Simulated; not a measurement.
From the elastic tensor of ScPd3 at 6 GPa (stress–strain coefficients) to moduli and sound speeds

Theory: DFT PBEsol, scalar-relativistic, plane waves, PAW. Cutoff 420 eV, 12×12×12 k-points (Γ-centred), Fermi-Dirac smearing of 0.15 eV. No spin polarisation.

The structure is cubic, space group Pm-3m (No. 221). The conventional cell has a = 3.900 Å, b = 3.900 Å, c = 3.900 Å, α = 90.00°, β = 90.00°, γ = 90.00°. Sc (site symmetry m-3m) has 12 Pd at 2.76 Å as nearest neighbours. Pd (site symmetry 4/mmm) is surrounded by 4 Sc at 2.76 Å and 8 Pd at 2.76 Å.

In a metal, frequencies and elastic constants depend on the k mesh and the smearing, soft modes and shear constants most. Other phases may be more stable at this pressure.

Relaxed-ion constants (GPa, on the Cartesian axes of the calculation):
C11 = 267.6, C12 = 162.1, C13 = 162.1, C22 = 267.6, C23 = 162.1, C33 = 267.6, C44 = 111.0, C55 = 111.0, C66 = 111.0 GPa; the others vanish.

Density 10.196 g/cm³; 4 atoms in 59.32 Å³.

The values that follow are for a polycrystal of randomly turned grains, by Hill's mean where one number stands.

With S = C⁻¹: B_V = (C11+C22+C33+2(C12+C13+C23))/9, G_V = (C11+C22+C33−C12−C13−C23+3(C44+C55+C66))/15, 1/B_R = S11+S22+S33+2(S12+S13+S23), 15/G_R = 4(S11+S22+S33−S12−S13−S23)+3(S44+S55+S66); Hill is their mean. Then v_l = √((B+4G/3)/ρ), v_t = √(G/ρ), v_m = [(2/v_t³+1/v_l³)/3]^(−1/3) and Θ = (ħ/k_B)·v_m·(6π²n/V)^(1/3) for n atoms in the volume V; E = 9BG/(3B+G), ν = (3B−2G)/(2(3B+G)) and A^U = 5G_V/G_R + B_V/B_R − 6.

```
Bulk modulus, Voigt / Reuss / Hill          : 197.3 / 197.3 / 197.3 GPa
Shear modulus, Voigt / Reuss / Hill         : 87.7 / 77.0 / 82.3 GPa
Young's modulus                             : 217 GPa
Poisson ratio                               : 0.317
Pugh ratio B/G                              : 2.40
Universal anisotropy index                  : 0.70
Longitudinal and transverse sound speeds    : 5488 and 2842 m/s
Debye temperature from the mean sound speed : 385 K
```

Cost: 1 run of about 2.7 core-minutes, on Arm Neoverse V1 (shared hosts).